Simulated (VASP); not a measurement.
# GaAs (P1) in VASP: convergence with ENCUT

Aim: find how far ENCUT must go before the results for GaAs settle, at PBEsol. This setting moves, with any that are tied to it; all else stays.

All numbers are computed with VASP 6.6.1; they aren't measurements. Logs are shortened: lines on timing, memory, paths and dates and some standing lists are left out, and cuts for length are marked.

### 1 The cell of the first run

The typed cell holds 2 atoms: a = 3.998 Å, b = 3.998 Å, c = 3.998 Å, α = 60.00°, β = 60.00°, γ = 60.00°.

The cell isn't the ideal one: atoms moved at random, drawn with an rms of 0.02 Å.

### 2 With ENCUT 400 eV

Contents of INCAR:

```
PREC     = Accurate       # precision mode
ENCUT    = 400            # plane-wave cutoff, eV
EDIFF    = 1E-6           # SCF threshold, eV
ISMEAR   = 0              # smearing method
SIGMA    = 0.02           # smearing width, eV
LREAL    = False          # projectors in reciprocal space
LASPH    = True           # aspherical terms in the spheres
NELM     = 80             # most SCF steps
ALGO     = Normal         # electronic algorithm
ISIF     = 2              # what is computed and relaxed
LWAVE    = False          # write WAVECAR
LCHARG   = False          # write CHGCAR
GGA      = PS             # functional
```

Contents of KPOINTS:

```
regular mesh
0
Gamma
  6 6 6
```

Contents of POSCAR:

```
GaAs
1.0
    0.0000000000      2.8268500000      2.8268500000
    2.8268500000      0.0000000000      2.8268500000
    2.8268500000      2.8268500000      0.0000000000
As Ga
1 1
Direct
    0.7450170000      0.7508990000      0.7511000000
    0.0008110000     -0.0020210000     -0.0028530000
```

Potentials or basis: VASP PAW PBE potentials, release 64 (As, Ga_h).

Run with:

```sh
> cat potpaw_PBE.64/As/POTCAR potpaw_PBE.64/Ga_h/POTCAR > POTCAR
> mpirun -np 1 vasp_std > vasp.out
```

OUTCAR:

```text
PREC = Accurate
   ENCUT = 400
   EDIFF = 1E-6
   ISMEAR = 0
   LREAL = False
   LASPH = True
   NELM = 80
   ISIF = 2
   GGA = PS

 Found    112 irreducible k-points:

 Following reciprocal coordinates:
            Coordinates               Weight
  0.000000  0.000000  0.000000      1.000000
  0.166667  0.000000  0.000000      2.000000
  0.000000  0.166667  0.000000      2.000000
  0.000000  0.000000  0.166667      2.000000
  0.166667  0.166667  0.166667      2.000000
  0.333333  0.000000  0.000000      2.000000
   k-points           NKPTS =    112   k-points in BZ     NKDIM =    112   number of bands    NBANDS=     13
   number of dos      NEDOS =    301   number of ions     NIONS =      2
   total plane-waves  NPLWV =  21952
   dimension x,y,z NGX =    28 NGY =   28 NGZ =   28
   dimension x,y,z NGXF=    56 NGYF=   56 NGZF=   56
   ions per type =               1   1
   NGX,Y,Z   is equivalent  to a cutoff of  11.64, 11.64, 11.64 a.u.
   NGXF,Y,Z  is equivalent  to a cutoff of  23.29, 23.29, 23.29 a.u.
 SYSTEM =  unknown system
   PREC   = accura    normal or accurate (medium, high low for compatibility)
   ISTART =      0    job   : 0-new  1-cont  2-samecut
   ICHARG =      2    charge: 1-file 2-atom 10-const
   ISPIN  =      1    spin polarized calculation?
   LNONCOLLINEAR =      F non collinear calculations
   LSORBIT =      F    spin-orbit coupling
   LASPH  =      T    aspherical Exc in radial PAW
   ENCUT  =  400.0 eV  29.40 Ry    5.42 a.u.   6.52  6.52  6.52*2*pi/ulx,y,z
   NELM   =     80;   NELMIN=  2; NELMDL= -5     # of ELM steps
   EDIFF  = 0.1E-05   stopping-criterion for ELM
   LREAL  =      F    real-space projection
   EDIFFG = 0.1E-04   stopping-criterion for IOM
   NSW    =      0    number of steps for IOM
   IBRION =     -1    ionic relax: 0-MD 1-quasi-New 2-CG
   NFREE  =      0    steps in history (QN), initial steepest desc. (CG)
   ISIF   =      2    stress and relaxation
   ISYM   =      2    0-nonsym 1-usesym 2-fastsym
   POTIM  = 0.5000    time-step for ionic-motion
   TEBEG  =    0.0;   TEEND  =   0.0 temperature during run
   PSTRESS=    0.0 pullay stress
   NELECT =      18.0000    total number of electrons
   NUPDOWN=      -1.0000    fix difference up-down
   EMIN   =  10.00;   EMAX   =-10.00  energy-range for DOS
   EFERMI =   0.00;   METHOD = LEGACY
   ISMEAR =     0;   SIGMA  =   0.02  broadening in eV -4-tet -1-fermi 0-gaus
   EFERMI_NEDOS =   21; number of points for ismear=-14 and -15
   IALGO  =     38    algorithm
   IMIX   =      4    mixing-type and parameters
     AMIX     =   0.40;   BMIX     =  1.00
     AMIX_MAG =   1.60;   BMIX_MAG =  1.00
  volume/ion in A,a.u.               =      22.59       152.44
  Fermi-wavevector in a.u.,A,eV,Ry     =   1.204628  2.276417 19.743799  1.451128
  Thomas-Fermi vector in A             =   2.340347
   LORBIT       =      0    0 simple, 1 ext, 2 COOP (PROOUT), +10 PAW based schemes
   GGA     = PS    functional components
   LHFCALC =     F    Hartree Fock is set to
   AEXX    =    0.0000 exact exchange contribution
   IVDW    =     0    specifies the selected vdW correction
   LEPSILON=     F    determine dielectric tensor
   LRPA    =     F    only Hartree local field effects (RPA)
 non-spin polarized calculation
 Gauss-broadening in eV      SIGMA  =   0.02
  energy-cutoff  :      400.00
  volume of cell :       45.18
 maximum number of plane-waves:       869
 NGX is ok and might be reduce to    28
   NGX = 13   NGY = 13   NGZ = 13

 number of electron      18.0000024 magnetization

 Free energy of the ion-electron system (eV)
  ---------------------------------------------------
  ext. energy  EPLUGINS =         0.00000000
  ---------------------------------------------------
  free energy    TOTEN  =        -9.05081444 eV

  energy without entropy =       -9.05081444  energy(sigma->0) =       -9.05081444

 E-fermi :   4.5793     XC(G=0):  -9.7222

 val. band max:        4.4984228505   @ k =   0.0000   0.0000   0.0000
 cond. band min:       4.8852154841   @ k =   0.0000   0.0000   0.0000
 fundamental gap:      0.3867926336
 Fermi energy:         4.5792822614

 k-point     1 :       0.0000    0.0000    0.0000
  band No.  band energies     occupation
      1     -10.3293      2.00000
      2     -10.3258      2.00000
      3     -10.3236      2.00000
      4     -10.2468      2.00000
      5     -10.2468      2.00000
      6      -8.3183      2.00000
      7       4.3662      2.00000
      8       4.4504      2.00000
      9       4.4984      2.00000
     10       4.8852      0.00000
     11       8.0779      0.00000
     12       8.1092      0.00000
     13       8.1672      0.00000

 k-point     2 :       0.1667    0.0000    0.0000
  band No.  band energies     occupation
      1     -10.3518      2.00000
      2     -10.3185      2.00000
      3     -10.3166      2.00000
      4     -10.2455      2.00000
      5     -10.2454      2.00000
      6      -7.9939      2.00000
      7       1.6451      2.00000
      8       4.0499      2.00000
      9       4.1012      2.00000
     10       6.0408      0.00000
     11       8.6416      0.00000
     12       8.6884      0.00000
     13       9.0425      0.00000

 k-point     3 :       0.0000    0.1667    0.0000
  band No.  band energies     occupation
      1     -10.3485      2.00000
      2     -10.3217      2.00000
      3     -10.3181      2.00000
      4     -10.2454      2.00000
      5     -10.2453      2.00000
      6      -7.9965      2.00000
      7       1.7212      2.00000
      8       3.9931      2.00000
      9       4.0903      2.00000
     10       5.9938      0.00000
     11       8.6230      0.00000
     12       8.7140      0.00000
     13       9.0518      0.00000

 k-point     4 :       0.0000    0.0000    0.1667
  band No.  band energies     occupation
      1     -10.3481      2.00000
      2     -10.3218      2.00000
      3     -10.3186      2.00000
      4     -10.2453      2.00000
      5     -10.2452      2.00000
      6      -7.9968      2.00000
      7       1.7303      2.00000
      8       3.9941      2.00000
      9       4.0813      2.00000
     10       5.9881      0.00000
     11       8.6282      0.00000
     12       8.7099      0.00000
     13       9.0526      0.00000

 k-point     5 :       0.1667    0.1667    0.1667
  band No.  band energies     occupation
      1     -10.3499      2.00000
      2     -10.3208      2.00000
      3     -10.3169      2.00000
      4     -10.2454      2.00000
      5     -10.2453      2.00000
      6      -7.9953      2.00000
      7       1.6861      2.00000
      8       4.0050      2.00000
      9       4.1097      2.00000
     10       6.0156      0.00000
     11       8.6186      0.00000
     12       8.7140      0.00000
     13       9.0486      0.00000

 k-point     6 :       0.3333    0.0000    0.0000
  band No.  band energies     occupation
      1     -10.3908      2.00000
      2     -10.3080      2.00000
      3     -10.3066      2.00000
      4     -10.2445      2.00000
      5     -10.2443      2.00000
      6      -7.1523      2.00000
      7      -1.0398      2.00000
      8       3.4874      2.00000
      9       3.5408      2.00000
     10       5.6206      0.00000
     11       9.0625      0.00000
     12       9.1371      0.00000
     13      11.5807      0.00000

 [... further k-points ...]
[... 5 lines left out ...]
  --------------------------------------------------------------------------------------
  -------------------------------------------------------------------------------------
  Total       -0.1946530     -0.1896954     -0.1899329     -0.0620595      0.1434304     -0.0417185
  in kB       -6.9029288     -6.7271202     -6.7355427     -2.2008003      5.0864339     -1.4794533
  external PRESSURE =      -6.7885306 kB  Pullay stress =       0.0000000 kB

 VOLUME and BASIS-vectors are now :
 -----------------------------------------------------------------------------
  energy-cutoff  :      400.00
  volume of cell :       45.18
      direct lattice vectors                 reciprocal lattice vectors
     0.000000000  2.826850000  2.826850000    -0.176875321  0.176875321  0.176875321
     2.826850000  0.000000000  2.826850000     0.176875321 -0.176875321  0.176875321
     2.826850000  2.826850000  0.000000000     0.176875321  0.176875321 -0.176875321

 POSITION                                       TOTAL-FORCE (eV/Angst)
 -----------------------------------------------------------------------------------
      4.24593      4.22930      4.22873        -0.185942      0.051950      0.078173
      5.63992      2.82108      2.82343         0.185942     -0.051950     -0.078173
 -----------------------------------------------------------------------------------
    total drift:                                0.005809      0.001977      0.001178

  FREE ENERGIE OF THE ION-ELECTRON SYSTEM (eV)
  ---------------------------------------------------
  free  energy   TOTEN  =        -9.0508144357 eV

  energy  without entropy=       -9.0508144357  energy(sigma->0) =       -9.05081444
```

Wall time 26 s (1 thread of Intel Xeon Platinum 8488C (Sapphire Rapids), shared host); peak memory 0.19 GiB.

Results:

```yaml
Free_energy: -9.0508 eV
Largest_force: 0.208 eV/Å
Band_gap_on_the_k_mesh: 0.39 eV, direct
```

### 3 With ENCUT 500 eV

INCAR, as its differences from that of step 2:

```diff
@@ -1,3 +1,3 @@
 PREC     = Accurate       # precision mode
-ENCUT    = 400            # plane-wave cutoff, eV
+ENCUT    = 500            # plane-wave cutoff, eV
 EDIFF    = 1E-6           # SCF threshold, eV
```

KPOINTS is that of step 2.

POSCAR is that of step 2.

Potentials or basis: VASP PAW PBE potentials, release 64 (As, Ga_h).

Run with:

```sh
> cat potpaw_PBE.64/As/POTCAR potpaw_PBE.64/Ga_h/POTCAR > POTCAR
> mpirun -np 1 vasp_std > vasp.out
```

It took 32 s on 1 thread of Intel Xeon Platinum 8488C (Sapphire Rapids), shared host; peak memory 0.21 GiB.

Results:

| Quantity | Value |
| --- | --- |
| Free energy | -9.0540 eV |
| Pressure | 0.1 GPa |
| Largest force | 0.207 eV/Å |
| Band gap on the k mesh | 0.39 eV, direct |

### 4 With ENCUT 600 eV

INCAR, as its differences from that of step 3:

```diff
@@ -1,3 +1,3 @@
 PREC     = Accurate       # precision mode
-ENCUT    = 500            # plane-wave cutoff, eV
+ENCUT    = 600            # plane-wave cutoff, eV
 EDIFF    = 1E-6           # SCF threshold, eV
```

KPOINTS is that of step 3.

POSCAR is that of step 3.

Run with:

```sh
> cat potpaw_PBE.64/As/POTCAR potpaw_PBE.64/Ga_h/POTCAR > POTCAR
> mpirun -np 1 vasp_std > vasp.out
```

It took 28 s on 1 thread of Intel Xeon Platinum 8488C (Sapphire Rapids), shared host; peak memory 0.23 GiB.

What came out:

- Free energy: -9.0540 eV
- Pressure: 0.1 GPa
- Largest force: 0.207 eV/Å
- Band gap on the k mesh: 0.39 eV, direct

### 5 With ENCUT 700 eV

INCAR, as its differences from that of step 4:

```diff
@@ -1,3 +1,3 @@
 PREC     = Accurate       # precision mode
-ENCUT    = 600            # plane-wave cutoff, eV
+ENCUT    = 700            # plane-wave cutoff, eV
 EDIFF    = 1E-6           # SCF threshold, eV
```

KPOINTS is that of step 4.

POSCAR is that of step 4.

Run with:

```sh
> cat potpaw_PBE.64/As/POTCAR potpaw_PBE.64/Ga_h/POTCAR > POTCAR
> mpirun -np 1 vasp_std > vasp.out
```

It took 56 s on 1 thread of Intel Xeon Platinum 8488C (Sapphire Rapids), shared host; peak memory 0.28 GiB.

Results:

```
Free energy            : -9.0553 eV
Pressure               : 0.4 GPa
Largest force          : 0.207 eV/Å
Band gap on the k mesh : 0.39 eV, direct
```

### 6 With ENCUT 800 eV

INCAR, as its differences from that of step 5:

```diff
@@ -1,3 +1,3 @@
 PREC     = Accurate       # precision mode
-ENCUT    = 700            # plane-wave cutoff, eV
+ENCUT    = 800            # plane-wave cutoff, eV
 EDIFF    = 1E-6           # SCF threshold, eV
```

KPOINTS is that of step 5.

POSCAR is that of step 5.

Potentials or basis: VASP PAW PBE potentials, release 64 (As, Ga_h).

Run with:

```sh
> cat potpaw_PBE.64/As/POTCAR potpaw_PBE.64/Ga_h/POTCAR > POTCAR
> mpirun -np 1 vasp_std > vasp.out
```

Wall time 90 s (1 thread of Intel Xeon Platinum 8488C (Sapphire Rapids), shared host); peak memory 0.34 GiB.

Results:

```yaml
Free_energy: -9.0554 eV
Pressure: 0.4 GPa
Largest_force: 0.207 eV/Å
Band_gap_on_the_k_mesh: 0.39 eV, direct
```

### 7 With ENCUT 900 eV

INCAR, as its differences from that of step 6:

```diff
@@ -1,3 +1,3 @@
 PREC     = Accurate       # precision mode
-ENCUT    = 800            # plane-wave cutoff, eV
+ENCUT    = 900            # plane-wave cutoff, eV
 EDIFF    = 1E-6           # SCF threshold, eV
```

KPOINTS is that of step 6.

POSCAR is that of step 6.

Run with:

```sh
> cat potpaw_PBE.64/As/POTCAR potpaw_PBE.64/Ga_h/POTCAR > POTCAR
> mpirun -np 1 vasp_std > vasp.out
```

Wall time 91 s (1 thread of Intel Xeon Platinum 8488C (Sapphire Rapids), shared host); peak memory 0.36 GiB.

Results:

```
Free energy            : -9.0553 eV
Pressure               : 0.4 GPa
Largest force          : 0.207 eV/Å
Band gap on the k mesh : 0.39 eV, direct
```

### 8 With ENCUT 1000 eV

INCAR, as its differences from that of step 7:

```diff
@@ -1,3 +1,3 @@
 PREC     = Accurate       # precision mode
-ENCUT    = 900            # plane-wave cutoff, eV
+ENCUT    = 1000           # plane-wave cutoff, eV
 EDIFF    = 1E-6           # SCF threshold, eV
```

KPOINTS is that of step 7.

POSCAR is that of step 7.

Run with:

```sh
> cat potpaw_PBE.64/As/POTCAR potpaw_PBE.64/Ga_h/POTCAR > POTCAR
> mpirun -np 1 vasp_std > vasp.out
```

It took 1.9 min on 1 thread of Intel Xeon Platinum 8488C (Sapphire Rapids), shared host; peak memory 0.4 GiB.

Results:

```
Free energy            : -9.0556 eV
Pressure               : 0.4 GPa
Largest force          : 0.206 eV/Å
Band gap on the k mesh : 0.39 eV, direct
```

### 9 With ENCUT 1200 eV

INCAR, as its differences from that of step 8:

```diff
@@ -1,3 +1,3 @@
 PREC     = Accurate       # precision mode
-ENCUT    = 1000           # plane-wave cutoff, eV
+ENCUT    = 1200           # plane-wave cutoff, eV
 EDIFF    = 1E-6           # SCF threshold, eV
```

KPOINTS is that of step 8.

POSCAR is that of step 8.

Potentials or basis: VASP PAW PBE potentials, release 64 (As, Ga_h).

Run with:

```sh
> cat potpaw_PBE.64/As/POTCAR potpaw_PBE.64/Ga_h/POTCAR > POTCAR
> mpirun -np 1 vasp_std > vasp.out
```

Wall time 2.7 min (1 thread of Intel Xeon Platinum 8488C (Sapphire Rapids), shared host); peak memory 0.5 GiB.

Results (log left out):

```yaml
Free_energy: -9.0557 eV
Pressure: 0.4 GPa
Largest_force: 0.206 eV/Å
Band_gap_on_the_k_mesh: 0.39 eV, direct
```

### 10 The series at a glance

```tsv
ENCUT	energy less the tightest run, at zero smearing (meV/atom)	pressure (GPa)	SCF cycles	CPU time (s)	peak memory (GiB)
400 eV	2.46	-	12	26	0.19
500 eV	0.87	0.14	12	32	0.21
600 eV	0.89	0.09	12	28	0.23
700 eV	0.20	0.40	12	56	0.28
800 eV	0.15	0.42	12	89	0.34
900 eV	0.21	0.39	12	90	0.36
1000 eV	0.08	0.41	12	110	0.4
1200 eV	0.00	0.44	12	160	0.5
```

Against the tightest run, the energy stays within 1 meV/atom from 500 eV on; the pressure stays within 0.1 GPa from 700 eV on. The tightest run that finished is the yardstick and may itself not be fully converged.

Caveats: the PAW data sets were made with another functional, which shifts forces and pressure a little.
